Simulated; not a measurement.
Input and command of a calculation (plane waves; scalar-relativistic PAW potentials unless the input names others):

```yaml
crystal:
  lattice:
    - [0.0, 1.8033995412, 1.8033995412]
    - [1.8033995412, 0.0, 1.8033995412]
    - [1.8033995412, 1.8033995412, 0.0]
  atoms:
    - { symbol: Ni, position: [0.0, 0.0, 0.0] }
    - { symbol: H, position: [0.5, 0.5, 0.5] }
basis:
  ecutwfc: 420
kpoints:
  mp_grid: { grid: [20, 20, 20] }
hamiltonian:
  xc: pbe
scf:
  max_iter: 60
output:
  forces: true
  eigenvalues: true
  stress: true
```

```bash
dft run input.yaml --threads 1 --pin off --max-ram 2560MiB --backend cpu --events-out ev --progress --plain --runs-dir out
```

Problem. Will this input run?

Solution. The program refuses it, because of no occupation method (scf.occupations: {"method": "gaussian", "width": 0.1} → not typed). With the sound run's settings it is accepted.

Abridged log:
```
Error: YAML parse error: `scf.occupations.method` is required: fixed only where the cell keeps a band gap throughout the run, explicit beside scf.occupations.values (under evaluate: without them), else a smearing such as fermi_dirac (scf.occupations.width is optional; its entry in the input reference gives the default)
```